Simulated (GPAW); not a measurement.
Runs of GPAW 26.7.0 on Au. Symmetry: Fm-3m, No. 225, cubic system. The conventional cell has a = 4.070 Å, b = 4.070 Å, c = 4.070 Å, α = 90.00°, β = 90.00°, γ = 90.00°. Around Au (site symmetry m-3m) lie 12 Au at 2.88 Å. 

```tsv
task	level	potentials or basis	spin	cell	k mesh	optimizer	fmax	max steps	convergence	eigensolver	gap on the mesh (eV)	pressure (GPa)	V0 of scaled cells (Å³/atom)	relaxed volume (Å³/atom)	B0 (GPa)
relaxation of cell and atoms	revPBE	the program's PAW data sets (release 1.2.1) made for this functional, pw	off	relaxed	11 × 11 × 11	FIRE	0.02 eV/Å	100	density=1e-05 forces=0.0001	-	none	0.1	-	18.53	-
relaxation of cell and atoms	PBEsol	PAW data sets generated in the run's folder for this functional, pw	off	relaxed	11 × 11 × 11	LBFGS	0.05 eV/Å	100	density=1e-05 forces=0.0001	-	none	0.0	-	17.28	-
equation of state	SOGGA	PAW data sets generated in the run's folder for this functional, pw	off	as given	11 × 11 × 11	-	-	-	-	-	-	-	17.26	-	175
relaxation of cell and atoms	BLYP	PAW data sets generated in the run's folder for this functional, pw	off	relaxed	11 × 11 × 11	FIRE	0.01 eV/Å	100	density=1e-05 forces=0.0001	davidson	none	0.1	-	19.64	-
band structure	PBEsol	PAW data sets generated in the run's folder for this functional, pw	off	as given	11 × 11 × 11	-	-	-	-	-	-	4.7	-	-	-
relaxation of cell and atoms	LDA	the program's PAW data sets (release 1.2.1) made for this functional, pw	off	relaxed	11 × 11 × 11	FIRE	0.05 eV/Å	100	density=1e-05 forces=0.0001	-	none	0.3	-	-	-
band structure	r2SCAN	GPAW PAW data sets (gpaw-data 1.2.1), pw	SOC, no magnetisation	as given	8 × 8 × 8	-	-	-	-	-	-	11.1	-	-	-
band structure	revPBE	the program's PAW data sets (release 1.2.1) made for this functional, pw	off	as given	11 × 11 × 11	-	-	-	-	-	-	(b)	-	-	-
relaxation of cell and atoms	RPBE	the program's PAW data sets (release 1.2.1) made for this functional, pw	off	relaxed	11 × 11 × 11	FIRE	0.01 eV/Å	100	density=1e-05 forces=0.0001	-	none	0.0	-	18.70	-
band structure	BLYP	PAW data sets generated in the run's folder for this functional, pw	off	as given	11 × 11 × 11	-	-	-	-	davidson	-	25.4	-	-	-
equation of state	AM05	PAW data sets generated in the run's folder for this functional, pw	off	as given	11 × 11 × 11	-	-	-	-	-	-	-	(a)	-	171
band structure	LDA	the program's PAW data sets (release 1.2.1) made for this functional, pw	off	as given	11 × 11 × 11	-	-	-	-	-	-	0.3	-	-	-
```

Alike in all rows: cutoff (eV) 600; smearing fermi-dirac 0.05 eV.

**Question.** Estimate the missing entries.

**Answer.** (a) 17.21; (b) 16.1.

Caveats: with this Au data set, volumes or pressures lay over 1.5 % or 2 GPa off other programs in two to four cells of ten; the real-space grid changes only in steps as the cell moves (some runs); spin-orbit coupling is left out, which moves the levels of the heavy elements (some runs); so large a pressure means that the cell lies far from this level's equilibrium, or that cutoff or potentials fall short (some runs); the volume moved by over 15 % at a fixed basis, so the end points are rough (some runs); the volume moved by +17 % from the deposited cell, more than functionals usually miss (some runs); the relaxation stopped at its first step, so nothing moved (some runs).

A k mesh can miss the band edges, and rows without SOC leave out spin-orbit coupling on Au.

A gap of «none» marks a metal or a gap under the smearing width.

Runs at the PBE level aren't shown here.

Timing: 12 timed runs behind this took 12 s to 2.5 min of wall time each (median 46 s), on one thread of Arm Neoverse V1. For example: LDA cell relaxation, 12 s; revPBE band structure, 23 s; BLYP band structure, 26 s; SOGGA equation of state, 80 s; revPBE cell relaxation, 2.3 min; BLYP cell relaxation, 2.5 min. The times give a sense of scale, and aren't a controlled comparison. The hosts were shared with other jobs, which can slow a run.
